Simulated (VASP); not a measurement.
# GaS (P6_3/mmc) in VASP: notebook, part 2 of 2

VASP 6.6.1.

**3. Relaxation of cell and atoms, PBE+D3(BJ)**

This run uses another cell than the first one, of 21.49 Å³/atom, 0.997 times its volume.

Input file INCAR:

```
SYSTEM = GaS
PREC = Accurate
ENCUT = 600
EDIFF = 1E-7
ISMEAR = 0
SIGMA = 0.03
LREAL = .False.
LASPH = .True.
NELM = 80
ALGO = Normal
ISIF = 3
LWAVE = .False.
LCHARG = .False.
GGA = PE
IVDW = 12
IBRION = 2
NSW = 90
EDIFFG = -0.005
KPAR = 2
```

Input file KPOINTS:

```
Automatic mesh
0
Gamma
  9 9 2
  0 0 0
```

Input file POSCAR:

```
GaS                                     
1.0
    3.5881281483     -0.0000000000     -0.0000000000
   -1.7940640742      3.1074101285      0.0000000000
   -0.0000000000     -0.0000000000     15.4225057254
  Ga              S             
     4     4
Direct
     0.3333333332999970    0.6666666667000030    0.1706235578836870
     0.6666666667000030    0.3333333332999970    0.6706235578836870
     0.3333333332999970    0.6666666667000030    0.3293764421163130
     0.6666666667000030    0.3333333332999970    0.8293764421163130
     0.3333333332999970    0.6666666667000030    0.5999385165972416
     0.6666666667000030    0.3333333332999970    0.0999385165972416
     0.3333333332999970    0.6666666667000030    0.9000614834027584
     0.6666666667000030    0.3333333332999970    0.4000614834027584
```

Potentials or basis: VASP PAW PBE potentials, release 64 (Ga_d, S).

The run is started by

```sh
> cat potpaw_PBE.64/Ga_d/POTCAR potpaw_PBE.64/S/POTCAR > POTCAR
> mpirun -np 2 vasp_std > vasp.out
```

OUTCAR:

```text
SYSTEM = GaS
   PREC = Accurate
   ENCUT = 600
   EDIFF = 1E-7
   ISMEAR = 0
   LREAL = .False.
   LASPH = .True.
   NELM = 80
   ISIF = 3
   GGA = PE
   IVDW = 12
   IBRION = 2
   NSW = 90
   EDIFFG = -0.005
 IVDW          = 12

 ion  position               nearest neighbor table
   1  0.333  0.667  0.171-   6 2.34   6 2.34   6 2.34   3 2.45
   2  0.667  0.333  0.671-   5 2.34   5 2.34   5 2.34   4 2.45
   3  0.333  0.667  0.329-   8 2.34   8 2.34   8 2.34   1 2.45
   4  0.667  0.333  0.829-   7 2.34   7 2.34   7 2.34   2 2.45
   5  0.333  0.667  0.600-   2 2.34   2 2.34   2 2.34
   6  0.667  0.333  0.100-   1 2.34   1 2.34   1 2.34
   7  0.333  0.667  0.900-   4 2.34   4 2.34   4 2.34
   8  0.667  0.333  0.400-   3 2.34   3 2.34   3 2.34

  LATTYP: Found a hexagonal cell.
 ALAT       =     3.5881281483
 C/A-ratio  =     4.2982037118

  Lattice vectors:

 A1 = (   3.5881281483,   0.0000000000,   0.0000000000)
 A2 = (  -1.7940640742,   3.1074101285,   0.0000000000)
 A3 = (   0.0000000000,   0.0000000000,  15.4225057254)

Analysis of symmetry for initial positions (statically):
[... 255 lines left out ...]
      1     -10.9914      2.00000
      2     -10.9883      2.00000
      3     -10.8609      2.00000
      4     -10.8609      2.00000
      5     -10.8608      2.00000
      6     -10.8608      2.00000
[... 1141 lines left out ...]
     44       8.3823      0.00000
     45       9.0425      0.00000

------------------------ aborting loop because EDIFF is reached ----------------------------------------

 Edisp (eV)   -2.19002

 E8    (eV) :    -0.9106

  FORCE on cell =-STRESS in cart. coord.  units (eV):
  Direction    XX          YY          ZZ          XY          YZ          ZX
  --------------------------------------------------------------------------------------
  -------------------------------------------------------------------------------------
  Total       0.00793     0.00793     0.01143    -0.00000     0.00000     0.00000
  in kB       0.07384     0.07384     0.10648    -0.00000     0.00000     0.00000
  external pressure =        0.08 kB  Pullay stress =        0.00 kB

 VOLUME and BASIS-vectors are now :
 -----------------------------------------------------------------------------
  energy-cutoff  :      600.00
  volume of cell :      171.97
      direct lattice vectors                 reciprocal lattice vectors
     3.588243416 -0.000000000  0.000000000     0.278687894  0.160900531  0.000000000
    -1.794121708  3.107509953 -0.000000000     0.000000000  0.321801061  0.000000000
    -0.000000000  0.000000000 15.422783090    -0.000000000  0.000000000  0.064839141

 POSITION                                       TOTAL-FORCE (eV/Angst)
 -----------------------------------------------------------------------------------
     -0.00000      2.07167      2.63153        -0.000000     -0.000000      0.002361
      1.79412      1.03584     10.34292         0.000000      0.000000      0.002361
     -0.00000      2.07167      5.07986        -0.000000     -0.000000     -0.002361
      1.79412      1.03584     12.79126        -0.000000     -0.000000     -0.002361
     -0.00000      2.07167      9.25306         0.000000      0.000000      0.004870
      1.79412      1.03584      1.54166         0.000000     -0.000000      0.004870
     -0.00000      2.07167     13.88112         0.000000      0.000000     -0.004870
      1.79412      1.03584      6.16973        -0.000000      0.000000     -0.004870
 -----------------------------------------------------------------------------------
    total drift:                               -0.000000      0.000000      0.000000

  FREE ENERGIE OF THE ION-ELECTRON SYSTEM (eV)
  ---------------------------------------------------
  free  energy   TOTEN  =       -35.3997863314 eV

  energy  without entropy=      -35.3997863314  energy(sigma->0) =      -35.39978633

 reached required accuracy - stopping structural energy minimisation
```

OSZICAR:

```text
N       E                     dE             d eps       ncg     rms          rms(c)
DAV:   1     0.813871154327E+03    0.81387E+03   -0.37928E+04  2338   0.272E+03
DAV:   2     0.122700268453E+03   -0.69117E+03   -0.67153E+03  2216   0.717E+02
DAV:   3    -0.221352544244E+02   -0.14484E+03   -0.13932E+03  2678   0.207E+02
[... 18 lines left out ...]
DAV:   2    -0.332097677617E+02   -0.19049E-05   -0.61581E-05  3050   0.589E-02    0.671E-03
DAV:   3    -0.332097671811E+02    0.58052E-06   -0.33344E-06  2913   0.123E-02    0.426E-03
DAV:   4    -0.332097668363E+02    0.34479E-06   -0.94200E-07  2719   0.476E-03    0.208E-03
DAV:   5    -0.332097666996E+02    0.13674E-06   -0.72395E-08  1390   0.383E-03    0.319E-04
DAV:   6    -0.332097666798E+02    0.19765E-07   -0.51326E-08  1330   0.190E-03
   2 F= -.35399786E+02 E0= -.35399786E+02  d E =-.936894E-05
```

CONTCAR:

```text
GaS
   1.00000000000000
     3.5882434156045608   -0.0000000000000018    0.0000000000000000
    -1.7941217078522835    3.1075099529139800   -0.0000000000000000
    -0.0000000000000000    0.0000000000000000   15.4227830899121052
  Ga              S
     4     4
Direct
     0.3333333332999970    0.6666666667000030    0.1706260018542173
     0.6666666667000030    0.3333333332999970    0.6706260018542173
     0.3333333332999970    0.6666666667000030    0.3293739981457827
     0.6666666667000030    0.3333333332999970    0.8293739981457827
     0.3333333332999970    0.6666666667000030    0.5999602089089178
     0.6666666667000030    0.3333333332999970    0.0999602089089178
     0.3333333332999970    0.6666666667000030    0.9000397910910822
     0.6666666667000030    0.3333333332999970    0.4000397910910822

  0.00000000E+00  0.00000000E+00  0.00000000E+00
  0.00000000E+00  0.00000000E+00  0.00000000E+00
  0.00000000E+00  0.00000000E+00  0.00000000E+00
  0.00000000E+00  0.00000000E+00  0.00000000E+00
  0.00000000E+00  0.00000000E+00  0.00000000E+00
  0.00000000E+00  0.00000000E+00  0.00000000E+00
  0.00000000E+00  0.00000000E+00  0.00000000E+00
  0.00000000E+00  0.00000000E+00  0.00000000E+00
```

Wall time 3.7 min (2 MPI ranks of Intel Xeon Platinum 8488C (Sapphire Rapids), shared host); peak memory 0.45 GiB.

Results:

* Free energy: -35.3998 eV
* Energy gained by relaxing: 0.0 meV/atom
* Ionic steps: 2
* Pressure after relaxing: 0.0 GPa
* Largest force after relaxing: 0.005 eV/Å
* Band gap on the k mesh: 1.57 eV, indirect (least direct gap 1.67 eV)
* Dispersion energy per atom: -0.274 eV

Forces in eV/Å, atoms in the order of the input:
```
Ga   0.000  0.000  0.002
Ga   0.000  0.000  0.002
Ga   0.000  0.000 -0.002
Ga   0.000  0.000 -0.002
S    0.000  0.000  0.005
S    0.000  0.000  0.005
S    0.000  0.000 -0.005
S    0.000  0.000 -0.005
```

Final structure:
```
Ga S
1.0
     3.58824    0.00000    0.00000
    -1.79412    3.10751    0.00000
     0.00000    0.00000   15.42278
Ga S
4 4
Direct
  0.33333 0.66667 0.17063
  0.66667 0.33333 0.67063
  0.33333 0.66667 0.32937
  0.66667 0.33333 0.82937
  0.33333 0.66667 0.59996
  0.66667 0.33333 0.09996
  0.33333 0.66667 0.90004
  0.66667 0.33333 0.40004
```

Caveat: an odd mesh through Γ misses points on the zone boundary, where band edges often lie. As with any semilocal functional, this PBE gap is likely too small.
